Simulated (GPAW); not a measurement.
# Ge (Fd-3m) in GPAW: a series of runs

One crystal, Ge, is run at these levels: rSCAN+D4, PBE+D4, revPBE+D3(BJ), LDA, mBEEF; tasks: equation of state, band structure.

All numbers are computed with GPAW 26.7.0; they aren't measurements. Logs are shortened: lines on timing, memory, paths and dates and some standing lists are left out, and cuts for length are marked. The log counts tension as positive stress, the text compression.

**The experiment to reproduce.**

From “Sub-monolayer structures of Ag overlayers on Ge(111): experimental observations and first-principles study”, 2019, arxiv:1908.00180, for a bulk crystal of Ge: bulk modulus 75.8 GPa.

“Electronic and optical properties of SixGe1-x-ySny alloys lattice-matched to Ge”, 2021, arxiv:2109.02782 reports, for a bulk crystal of Ge at 293 K: band gap 0.666 eV (indirect).

How close the calculation comes is told below.

## 1. Starting point

It takes space group Fd-3m (No. 227, cubic). The conventional cell has a = 5.658 Å, b = 5.658 Å, c = 5.658 Å, α = 90.00°, β = 90.00°, γ = 90.00°. Ge (site symmetry -43m) is surrounded by 4 Ge at 2.45 Å.

## 2. Equation of state, rSCAN+D4

File run.py:

```python
from ase.calculators.mixing import SumCalculator
from ase.eos import EquationOfState
from ase.io import Trajectory, read
from ase.units import GPa
from dftd4.ase import DFTD4
from gpaw import GPAW, PW

atoms = read('Ge.xyz')

traj = Trajectory('eos.traj', 'w')
volumes, energies = [], []
for x in [0.94, 0.96, 0.98, 1.0, 1.02, 1.04, 1.06]:
    a = atoms.copy()
    a.set_cell(atoms.cell * x**(1 / 3), scale_atoms=True)
    calc = GPAW(mode=PW(600),
                xc='MGGA_X_RSCAN+MGGA_C_RSCAN',
                kpts={'size': (8, 8, 8), 'gamma': True},
                occupations={'name': 'fermi-dirac', 'width': 0.05},
                nbands=11,
                convergence={'density': 1e-05, 'energy': 1e-05},
                maxiter=150,
                txt=f'eos-{x:.2f}.txt')
    a.calc = SumCalculator([calc, DFTD4(method='rscan')])
    energies.append(a.get_potential_energy())
    volumes.append(a.get_volume())
    p = -a.get_stress()[:3].mean() / GPa
    calc.write(f'eos-{x:.2f}.gpw')
    traj.write(a)
    print(f'{x:.2f} {volumes[-1]:10.4f} A^3 {energies[-1]:14.6f} eV {p:9.3f} GPa', flush=True)

v0, e0, B = EquationOfState(volumes, energies, eos='birchmurnaghan').fit()
print(f'V0 = {v0:.4f} A^3, E0 = {e0:.6f} eV, B0 = {B / GPa:.2f} GPa')
```

File Ge.xyz:

```xyz
2
Lattice="0.0000000000 2.8289100000 2.8289100000 2.8289100000 0.0000000000 2.8289100000 2.8289100000 2.8289100000 0.0000000000" Properties=species:S:1:pos:R:3 pbc="T T T"
Ge     4.2433650000      4.2433650000      4.2433650000
Ge     2.8289100000      2.8289100000      2.8289100000
```

Potentials or basis: GPAW PAW data sets (gpaw-data 1.2.1), pw.

Command:

```sh
$ OMP_NUM_THREADS=1 python run.py
```

The log of the run:

```text
__  _  _
 | _ |_)|_||  |
 |__||  | ||/\| - 26.7.0

Input parameters:
  mode=PW(ecut=600.0),
  convergence={'density': 1e-05, 'energy': 1e-05},
  kpts=MonkhorstPack(size=(8, 8, 8), gamma=True),
  maxiter=150,
  nbands=11,
  occupations=Occupations(name='fermi-dirac', width=0.05),
  xc=XC(name='MGGA_X_RSCAN+MGGA_C_RSCAN')

Diagonalizing LCAO Hamiltonian
Converting LCAO to pw mode

           Ge

       Ge

Atoms  # Å, Bohr magnetons
|   | symbol |        x |        y |        z |    initial magnetic moments |
|---|--------|----------|----------|----------|-----------------------------|
| 0 |     Ge | 4.156741 | 4.156741 | 4.156741 | ( 0.0000,  0.0000,  0.0000) |
| 1 |     Ge | 2.771161 | 2.771161 | 2.771161 | ( 0.0000,  0.0000,  0.0000) |

Unit cell  # Å
| periodic |        x |        y |        z |  lengths |    angles |
|----------|----------|----------|----------|----------|-----------|
|      yes | 0.000000 | 2.771161 | 2.771161 | 3.919013 | 60.000000 |
|      yes | 2.771161 | 0.000000 | 2.771161 | 3.919013 | 60.000000 |
|      yes | 2.771161 | 2.771161 | 0.000000 | 3.919013 | 60.000000 |

Number of symmetries: 24
Symmetry operations  # r_c * U_cc + t_c -> r_c
|    | kind |            matrix            |
|----|------|------------------------------|
|  0 |  E   |  1, 0, 0,  0, 1, 0,  0, 0, 1 |
|  1 |  σ   |  1, 0, 0,  0, 0, 1,  0, 1, 0 |
|  2 |  σ   |  1, 0,-1,  0, 1,-1,  0, 0,-1 |
|  3 |  C3  |  1, 0,-1,  0, 0,-1,  0, 1,-1 |
|  4 |  C3  |  1,-1, 0,  0,-1, 1,  0,-1, 0 |
|  5 |  σ   |  1,-1, 0,  0,-1, 0,  0,-1, 1 |
|  6 |  σ   |  0, 1, 0,  1, 0, 0,  0, 0, 1 |
|  7 |  C3  |  0, 1, 0,  0, 0, 1,  1, 0, 0 |
|  8 |  C2  |  0, 1,-1,  1, 0,-1,  0, 0,-1 |
|  9 |  S4  |  0, 1,-1,  0, 0,-1,  1, 0,-1 |
| 10 |  C3  |  0, 0, 1,  1, 0, 0,  0, 1, 0 |
| 11 |  σ   |  0, 0, 1,  0, 1, 0,  1, 0, 0 |
| 12 |  S4  |  0, 0,-1,  1, 0,-1,  0, 1,-1 |
| 13 |  C3  |  0, 0,-1,  0, 1,-1,  1, 0,-1 |
| 14 |  S4  |  0,-1, 1,  1,-1, 0,  0,-1, 0 |
| 15 |  C2  |  0,-1, 1,  0,-1, 0,  1,-1, 0 |
| 16 |  C3  |  0,-1, 0,  1,-1, 0,  0,-1, 1 |
| 17 |  S4  |  0,-1, 0,  0,-1, 1,  1,-1, 0 |
| 18 |  S4  | -1, 1, 0, -1, 0, 1, -1, 0, 0 |
| 19 |  C3  | -1, 1, 0, -1, 0, 0, -1, 0, 1 |
| 20 |  C3  | -1, 0, 1, -1, 1, 0, -1, 0, 0 |
| 21 |  S4  | -1, 0, 1, -1, 0, 0, -1, 1, 0 |
| 22 |  σ   | -1, 0, 0, -1, 1, 0, -1, 0, 1 |
| 23 |  C2  | -1, 0, 0, -1, 0, 1, -1, 1, 0 |

BZ-sampling:
  Number of BZ points: 512
  Number of IBZ points: 29

  Monkhorst-Pack size: [8, 8, 8]
  Monkhorst-Pack shift: [0.0625, 0.0625, 0.0625]

K-points  # in reciprocal-cell coordinates
|     |                                coordinates |     weight |
|-----|--------------------------------------------|------------|
|   0 | (  0.00000000,   0.00000000,   0.00000000) | 0.00195312 |
|   1 | (  0.12500000,   0.12500000,   0.00000000) | 0.01171875 |
|   2 | (  0.12500000,   0.12500000,   0.12500000) | 0.01562500 |
|   3 | (  0.25000000,   0.12500000,   0.12500000) | 0.02343750 |
|   4 | (  0.25000000,   0.25000000,   0.00000000) | 0.01171875 |
|   5 | (  0.25000000,   0.25000000,   0.12500000) | 0.04687500 |
|   6 | (  0.25000000,   0.25000000,   0.25000000) | 0.01562500 |
|   7 | (  0.37500000,   0.25000000,  -0.37500000) | 0.04687500 |
|   8 | (  0.37500000,   0.25000000,   0.12500000) | 0.04687500 |
|   9 | (  0.37500000,   0.25000000,   0.25000000) | 0.04687500 |
| ... |                                            |            |
|  28 | (  0.50000000,   0.50000000,   0.50000000) | 0.00781250 |

Plane wave coefficients: 1433
Cutoff: 600.0 eV

Spin-components: 1 (collinear spins)
Bands:           11
Projectors:      10
Spin-degeneracy: 2
Datatype:        complex128

Parallelization:
  kpt:    1
  domain: 1
  band:   1

Density:
  Valence electrons: 8.0
  Components: 1
  Grid points: [24 24 24]
  Charge: 0.0  # |e|

Potential:
  Grid points: [24 24 24]

species:
  Ge:
    name:    Germanium
    Z:       32.0
    valence: 4
    core:    28
    charge:  0.0  # [|e|]
    compensation charges:
      type: gauss
      rc: 0.32  # [Å]
      lmax: 2
    cutoffs:
      filter: 1.77  # [Å]
      core: 3.42  # [Å]
    projectors
    | kind |    occ | energy [eV] | rcut [Å] |
    |------|--------|-------------|----------|
    |   4s |  2.000 |     -11.726 |    1.005 |
    |   4p |  2.000 |      -3.896 |    1.005 |
    |    s |        |      15.485 |    1.005 |
    |    p |        |      23.315 |    1.005 |
    |    d |        |       0.000 |    1.005 |

    Using partial waves for Ge as LCAO basis

Reference energy: -114195.275705  # eV

eigensolver:
  PPCG
  Converge bands: occupied
  niter=2

density mixing:
  MSR1-Mixer
  Pratt-step length: 0.05
  Maximum mixing coefficient: 0.75
  Old densities: 10
  SVD Regularization: 0.005
  Good broyden scale: 1.0
  Trust region scale: 1.0
  Backstep threshold: 4.0
  History deletion threshold: 6.0
  Fourier metric: weight=20.0, sigma=0.015

occupation numbers:
  Fermi-Dirac:
    width: 0.0500  # eV

poisson solver:
  ecut: 4800.0  # eV

xc functional:
  name: MGGA_X_RSCAN+MGGA_C_RSCAN with 2 nearest neighbor stencil

convergence criteria:
- Maximum integral of absolute [dens]ity change: 1e-05 electrons / valence electron
- Maximum [total energy] change in last 3 cyles: 1e-05 eV / valence electron
- Maximum integral of absolute [eigenst]ate change: 4e-08 eV^2 / valence electron
maximum number of iterations: 150

SCF iterations
|iter     | |      energy | eigst |  dens |
|---------|-|-------------|-------|-------|
|iter:   1| |  -44.094685 | -0.47 |       |
|iter:   2| |  -42.545096 | -2.05 | -0.91 |
|iter:   3| |-153642.268795 | +4.84 | -0.91 |
|iter:   4| |  -39.075852 | +2.26 | +1.87 |
|iter:   5| |  -42.572537 | +0.21 | -0.91 |
|iter:   6| |  -42.593628 | -1.51 | -1.66 |
|iter:   7| |  -42.594006 | -3.46 | -2.09 |
|iter:   8| |  -42.593988 | -4.86 | -2.43 |
|iter:   9| |  -42.593991c| -6.40 | -3.26 |
|iter:  10| |  -42.593993c| -7.45c| -3.50 |
|iter:  11| |  -42.593993c| -7.86c| -4.46 |
|iter:  12| |  -42.593993c| -8.45c| -4.97 |
|iter:  13| |  -42.593993c| -9.17c| -5.73c|

Converged in 13 steps
Energy contributions relative to reference atoms: (reference = -114195.275705)

Energy contributions:
  Kinetic:          33.228286
  Coulomb:         -28.908443
  Zero:             -0.008074
  External:          0.000000
  Xc:              -46.905753
  Entropy:          -0.000016
  Spinorbit:         0.000000
  ----------------------------
  Free energy:     -42.594001
  Extrapolated:    -42.593993

dipole moment: (3.730845, 3.730845, 3.730845)  # |e|*Ang

Fermi level: 6.738
Eigenvalues  # (at kpt = [0.000, 0.000, 0.000])
| band index |      eig [eV] | occ [0-2] |
|------------|---------------|-----------|
|          0 |        -7.360 |     2.000 |
|          1 |         6.420 |     1.997 |
|          2 |         6.420 |     1.997 |
|          3 |         6.420 |     1.997 |
|          4 |         7.495 |     0.000 |
|          5 |         9.185 |     0.000 |
|          6 |         9.185 |     0.000 |
|          7 |         9.185 |     0.000 |
|          8 |        13.705 |     0.000 |
|          9 |        16.395 |     0.000 |
|         10 |        16.395 |     0.000 |

Gap: 0.687 eV
Transition (v -> c):
  (s=0, k=0, n=3, [0.00, 0.00, 0.00]) -> (s=0, k=28, n=4, [0.50, 0.50, 0.50])
Direct/indirect transitions are different
Direct gap: 1.075 eV
Transition at: (s=0, k=0, n=3, [0.00, 0.00, 0.00])

Stress tensor  # eV/Ang^3
|         x |         y |         z |
|-----------|-----------|-----------|
| -0.038369 |  0.000000 | -0.000000 |
|  0.000000 | -0.038369 | -0.000000 |
| -0.000000 | -0.000000 | -0.038369 |

# Writing to eos-0.94.gpw (mode='')
```

It took 5.1 min on 1 thread of Arm Neoverse V1, shared host; peak memory 0.41 GiB.

Results:

* Equilibrium volume: 22.58 Å³/atom (rough: see the caveat)
* Bulk modulus: 74 GPa (rough)

Energy against volume, from the lowest point:
```csv
volume (Å³/atom),energy (meV/atom)
21.281,19.84
21.733,8.09
22.186,1.66
22.639,0.00
23.092,2.53
23.545,8.69
23.997,17.98
```

Caveat: the PAW data sets were made with another functional, which shifts forces and pressure a little.

## 3. Equation of state, PBE+D4

run.py: that of step 2 with these lines changed.

```diff
@@ -2,3 +2,4 @@
 from ase.eos import EquationOfState
-from ase.io import Trajectory, read
+from ase.io import Trajectory
+from ase.spacegroup import crystal
 from ase.units import GPa
@@ -7,3 +8,8 @@
 
-atoms = read('Ge.xyz')
+# Ge 8a
+atoms = crystal(['Ge'],
+                basis=[[0.25, 0.25, 0.25]],
+                spacegroup=227, setting=1,  # Fd-3m
+                cellpar=[5.65782, 5.65782, 5.65782, 90.0, 90.0, 90.0],
+                primitive_cell=True)
 
@@ -15,3 +21,3 @@
     calc = GPAW(mode=PW(600),
-                xc='MGGA_X_RSCAN+MGGA_C_RSCAN',
+                xc='PBE',
                 kpts={'size': (8, 8, 8), 'gamma': True},
@@ -22,3 +28,3 @@
                 txt=f'eos-{x:.2f}.txt')
-    a.calc = SumCalculator([calc, DFTD4(method='rscan')])
+    a.calc = SumCalculator([calc, DFTD4(method='pbe')])
     energies.append(a.get_potential_energy())
```

Potentials or basis: GPAW PAW data sets (gpaw-data 1.2.1), pw.

Command:

```sh
$ OMP_NUM_THREADS=1 python run.py
```

The log of the run:

```text
__  _  _
 | _ |_)|_||  |
 |__||  | ||/\| - 26.7.0

Input parameters:
  mode=PW(ecut=600.0),
  convergence={'density': 1e-05, 'energy': 1e-05},
  kpts=MonkhorstPack(size=(8, 8, 8), gamma=True),
  maxiter=150,
  nbands=11,
  occupations=Occupations(name='fermi-dirac', width=0.05),
  xc=XC(name='PBE')

Diagonalizing LCAO Hamiltonian
Converting LCAO to pw mode

           Ge

       Ge

Atoms  # Å, Bohr magnetons
|   | symbol |        x |        y |        z |    initial magnetic moments |
|---|--------|----------|----------|----------|-----------------------------|
| 0 |     Ge | 1.385580 | 1.385580 | 1.385580 | ( 0.0000,  0.0000,  0.0000) |
| 1 |     Ge | 0.000000 | 0.000000 | 0.000000 | ( 0.0000,  0.0000,  0.0000) |

Unit cell  # Å
| periodic |        x |        y |        z |  lengths |    angles |
|----------|----------|----------|----------|----------|-----------|
|      yes | 0.000000 | 2.771161 | 2.771161 | 3.919013 | 60.000000 |
|      yes | 2.771161 | 0.000000 | 2.771161 | 3.919013 | 60.000000 |
|      yes | 2.771161 | 2.771161 | 0.000000 | 3.919013 | 60.000000 |

Number of symmetries: 24
Symmetry operations  # r_c * U_cc + t_c -> r_c
|    | kind |            matrix            |
|----|------|------------------------------|
|  0 |  E   |  1, 0, 0,  0, 1, 0,  0, 0, 1 |
|  1 |  σ   |  1, 0, 0,  0, 0, 1,  0, 1, 0 |
|  2 |  σ   |  1, 0,-1,  0, 1,-1,  0, 0,-1 |
|  3 |  C3  |  1, 0,-1,  0, 0,-1,  0, 1,-1 |
|  4 |  C3  |  1,-1, 0,  0,-1, 1,  0,-1, 0 |
|  5 |  σ   |  1,-1, 0,  0,-1, 0,  0,-1, 1 |
|  6 |  σ   |  0, 1, 0,  1, 0, 0,  0, 0, 1 |
|  7 |  C3  |  0, 1, 0,  0, 0, 1,  1, 0, 0 |
|  8 |  C2  |  0, 1,-1,  1, 0,-1,  0, 0,-1 |
|  9 |  S4  |  0, 1,-1,  0, 0,-1,  1, 0,-1 |
| 10 |  C3  |  0, 0, 1,  1, 0, 0,  0, 1, 0 |
| 11 |  σ   |  0, 0, 1,  0, 1, 0,  1, 0, 0 |
| 12 |  S4  |  0, 0,-1,  1, 0,-1,  0, 1,-1 |
| 13 |  C3  |  0, 0,-1,  0, 1,-1,  1, 0,-1 |
| 14 |  S4  |  0,-1, 1,  1,-1, 0,  0,-1, 0 |
| 15 |  C2  |  0,-1, 1,  0,-1, 0,  1,-1, 0 |
| 16 |  C3  |  0,-1, 0,  1,-1, 0,  0,-1, 1 |
| 17 |  S4  |  0,-1, 0,  0,-1, 1,  1,-1, 0 |
| 18 |  S4  | -1, 1, 0, -1, 0, 1, -1, 0, 0 |
| 19 |  C3  | -1, 1, 0, -1, 0, 0, -1, 0, 1 |
| 20 |  C3  | -1, 0, 1, -1, 1, 0, -1, 0, 0 |
| 21 |  S4  | -1, 0, 1, -1, 0, 0, -1, 1, 0 |
| 22 |  σ   | -1, 0, 0, -1, 1, 0, -1, 0, 1 |
| 23 |  C2  | -1, 0, 0, -1, 0, 1, -1, 1, 0 |

BZ-sampling:
  Number of BZ points: 512
  Number of IBZ points: 29

  Monkhorst-Pack size: [8, 8, 8]
  Monkhorst-Pack shift: [0.0625, 0.0625, 0.0625]

K-points  # in reciprocal-cell coordinates
|     |                                coordinates |     weight |
|-----|--------------------------------------------|------------|
|   0 | (  0.00000000,   0.00000000,   0.00000000) | 0.00195312 |
|   1 | (  0.12500000,   0.12500000,   0.00000000) | 0.01171875 |
|   2 | (  0.12500000,   0.12500000,   0.12500000) | 0.01562500 |
|   3 | (  0.25000000,   0.12500000,   0.12500000) | 0.02343750 |
|   4 | (  0.25000000,   0.25000000,   0.00000000) | 0.01171875 |
|   5 | (  0.25000000,   0.25000000,   0.12500000) | 0.04687500 |
|   6 | (  0.25000000,   0.25000000,   0.25000000) | 0.01562500 |
|   7 | (  0.37500000,   0.25000000,  -0.37500000) | 0.04687500 |
|   8 | (  0.37500000,   0.25000000,   0.12500000) | 0.04687500 |
|   9 | (  0.37500000,   0.25000000,   0.25000000) | 0.04687500 |
| ... |                                            |            |
|  28 | (  0.50000000,   0.50000000,   0.50000000) | 0.00781250 |

Plane wave coefficients: 1433
Cutoff: 600.0 eV

Spin-components: 1 (collinear spins)
Bands:           11
Projectors:      10
Spin-degeneracy: 2
Datatype:        complex128

Parallelization:
  kpt:    1
  domain: 1
  band:   1

Density:
  Valence electrons: 8.0
  Components: 1
  Grid points: [24 24 24]
  Charge: 0.0  # |e|

Potential:
  Grid points: [24 24 24]

species:
  Ge:
    name:    Germanium
    Z:       32.0
    valence: 4
    core:    28
    charge:  0.0  # [|e|]
    compensation charges:
      type: gauss
      rc: 0.32  # [Å]
      lmax: 2
    cutoffs:
      filter: 1.77  # [Å]
      core: 3.42  # [Å]
    projectors
    | kind |    occ | energy [eV] | rcut [Å] |
    |------|--------|-------------|----------|
    |   4s |  2.000 |     -11.726 |    1.005 |
    |   4p |  2.000 |      -3.896 |    1.005 |
    |    s |        |      15.485 |    1.005 |
    |    p |        |      23.315 |    1.005 |
    |    d |        |       0.000 |    1.005 |

    Using partial waves for Ge as LCAO basis

Reference energy: -114195.275705  # eV

eigensolver:
  PPCG
  Converge bands: occupied
  niter=2

density mixing:
  MSR1-Mixer
  Pratt-step length: 0.05
  Maximum mixing coefficient: 0.75
  Old densities: 10
  SVD Regularization: 0.005
  Good broyden scale: 1.0
  Trust region scale: 1.0
  Backstep threshold: 4.0
  History deletion threshold: 6.0
  Fourier metric: weight=20.0, sigma=0.015

occupation numbers:
  Fermi-Dirac:
    width: 0.0500  # eV

poisson solver:
  ecut: 4800.0  # eV

xc functional:
  name: PBE with 2 nearest neighbor stencil

convergence criteria:
- Maximum integral of absolute [dens]ity change: 1e-05 electrons / valence electron
- Maximum [total energy] change in last 3 cyles: 1e-05 eV / valence electron
- Maximum integral of absolute [eigenst]ate change: 4e-08 eV^2 / valence electron
maximum number of iterations: 150

SCF iterations
|iter     | |      energy | eigst |  dens |
|---------|-|-------------|-------|-------|
|iter:   1| |   -8.930944 | -0.45 |       |
|iter:   2| |   -8.926262 | -2.71 | -0.90 |
|iter:   3| |   -8.884518 | -2.57 | -0.92 |
|iter:   4| |   -8.884634 | -3.47 | -1.53 |
|iter:   5| |   -8.884728 | -5.17 | -2.44 |
|iter:   6| |   -8.884733 | -6.77 | -3.20 |
|iter:   7| |   -8.884733c| -7.87c| -3.73 |
|iter:   8| |   -8.884733c| -8.41c| -5.06c|

Converged in 8 steps
Energy contributions relative to reference atoms: (reference = -114195.275705)

Energy contributions:
  Kinetic:          34.564792
  Coulomb:         -30.333038
  Zero:              0.006594
  External:          0.000000
  Xc:              -13.123004
  Entropy:          -0.000156
  Spinorbit:         0.000000
  ----------------------------
  Free energy:      -8.884812
  Extrapolated:     -8.884733

dipole moment: (-21.358661, -21.358661, -21.358661)  # |e|*Ang

Fermi level: 6.852
Eigenvalues  # (at kpt = [0.000, 0.000, 0.000])
| band index |      eig [eV] | occ [0-2] |
|------------|---------------|-----------|
|          0 |        -6.579 |     2.000 |
|          1 |         6.668 |     1.950 |
|          2 |         6.668 |     1.950 |
|          3 |         6.668 |     1.950 |
|          4 |         7.347 |     0.000 |
|          5 |         9.249 |     0.000 |
|          6 |         9.249 |     0.000 |
|          7 |         9.249 |     0.000 |
|          8 |        13.266 |     0.000 |
|          9 |        16.208 |     0.000 |
|         10 |        16.209 |     0.000 |

Gap: 0.401 eV
Transition (v -> c):
  (s=0, k=0, n=3, [0.00, 0.00, 0.00]) -> (s=0, k=28, n=4, [0.50, 0.50, 0.50])
Direct/indirect transitions are different
Direct gap: 0.678 eV
Transition at: (s=0, k=0, n=3, [0.00, 0.00, 0.00])

Stress tensor  # eV/Ang^3
|         x |         y |         z |
|-----------|-----------|-----------|
| -0.059204 | -0.000000 |  0.000000 |
| -0.000000 | -0.059204 |  0.000000 |
|  0.000000 |  0.000000 | -0.059204 |

# Writing to eos-0.94.gpw (mode='')
```

eos-1.00.txt:

```text
SCF iterations
|iter     | |      energy | eigst |  dens |
|---------|-|-------------|-------|-------|
|iter:   1| |   -9.029695 | -0.46 |       |
|iter:   2| |   -9.026874 | -2.72 | -0.91 |
|iter:   3| |   -8.995473 | -2.68 | -0.93 |
|iter:   4| |   -8.995499 | -3.59 | -1.53 |
|iter:   5| |   -8.995591 | -5.24 | -2.48 |
[... 34 lines left out ...]
|          9 |        15.366 |     0.000 |
|         10 |        15.376 |     0.000 |

Gap: 0.090 eV
Transition (v -> c):
  (s=0, k=0, n=3, [0.00, 0.00, 0.00]) -> (s=0, k=0, n=4, [0.00, 0.00, 0.00])
No difference between direct/indirect transitions

Stress tensor  # eV/Ang^3
|         x |         y |         z |
|-----------|-----------|-----------|
| -0.024333 | -0.000000 |  0.000000 |
| -0.000000 | -0.024333 |  0.000000 |
|  0.000000 |  0.000000 | -0.024333 |

# Writing to eos-1.00.gpw (mode='')
```

Run time: 68 s. Hardware: 1 thread of Arm Neoverse V1, shared host; peak memory 0.24 GiB.

Results:

| Property | Result |
| --- | --- |
| Equilibrium volume | 23.18 Å³/atom |
| Bulk modulus | 65 GPa |
| Pressure derivative of the bulk modulus | 5.3 (rough: it moves with the points fitted) |

Energy against volume, from the lowest point:
| volume (Å³/atom) | energy (meV/atom) |
| --- | --- |
| 21.281 | 37.44 |
| 21.733 | 20.71 |
| 22.186 | 9.29 |
| 22.639 | 2.61 |
| 23.092 | 0.00 |
| 23.545 | 1.03 |
| 23.997 | 5.38 |

(Continued in part 2 of 2.)
